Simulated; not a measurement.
**From barrier to diffusion: O in SnS₂**

Level of theory: DFT PBE, scalar-relativistic, plane waves, PAW. Run with 420 eV cutoff, 2×2×2 k-mesh, Gaussian smearing of 0.02 eV, no spin polarisation.

Host crystal, relaxed:

```
Sn S
1.0
     3.70312    0.00000    0.00000
    -1.85156    3.20700    0.00000
     0.00000    0.00000    6.82768
Sn S
1 2
Direct
  0.00000 0.00000 0.00000
  0.33333 0.66667 0.21645
  0.66667 0.33333 0.78355
```

In a supercell of 12 host sites, interstitial O hops to an equivalent place, moving 2.39 Å. Climbing-image nudged elastic band at fixed cell; the order of the saddle wasn't checked, and the small cell leaves errors of about a tenth of an eV.

| image | path (Å) | E − E(0) (eV) |
| --- | --- | --- |
| 0 | 0.00 | 0.000 |
| 1 | 0.47 | 0.064 |
| 2 | 0.94 | 0.425 |
| 3 | 1.42 | 1.798 |
| 4 | 1.89 | 0.424 |
| 5 | 2.36 | 0.064 |
| 6 | 2.83 | 0.000 |

What are the barriers forward and back, and what attempt frequency does the shape suggest?

Forward 1.80 eV, back 1.80 eV, the ends being level. For a sinusoidal profile E_b sin²(πx/l), with the O atom alone moving, ν = (1/l)√(E_b/2m) = 9.8×10¹² s⁻¹, within an order of magnitude of the customary 10¹³ s⁻¹; a true prefactor needs the vibrations at the minimum and at the saddle.

With ν = 10¹³ s⁻¹, give the forward jump rate along this one path, the wait 1/k for that jump, the diffusivity D ≈ l²k and the distance √(Dt) covered in an hour at 300, 600 and 1000 K, taking the host as solid throughout.

k = ν exp(−E_b/k_BT):
```tsv
T (K)	k (1/s)	wait (s)	D (cm²/s)	√(Dt) in 1 h (nm)
300	6.1×10⁻¹⁸	1.6×10¹⁷	3.5×10⁻³³	3.5×10⁻⁸
600	7.8×10⁻³	128	4.5×10⁻¹⁸	1.3
1000	8630	1.2×10⁻⁴	4.9×10⁻¹²	1330
```

D = l²k holds for six equivalent jumps in three dimensions (z l²k/6) and is a scale otherwise. Long-range transport needs a connected net of such jumps, and traps slow it. D is that of an interstitial already there. An error of 0.1 eV in the barrier changes k by a factor of 48 at 300 K and 3.2 at 1000 K.

A run of the PBE path search behind this (13 atoms in its input) took 1.7 min on 4 threads of AMD EPYC 7R13 (Zen 3), with a peak memory of 1.5 GiB. The command was `dft run input.yaml --threads 4 --pin off --max-ram 8192MiB --backend cpu --events-out ev --progress --plain --runs-dir out`. The machine was shared, so the time is rough. The program was a development build.
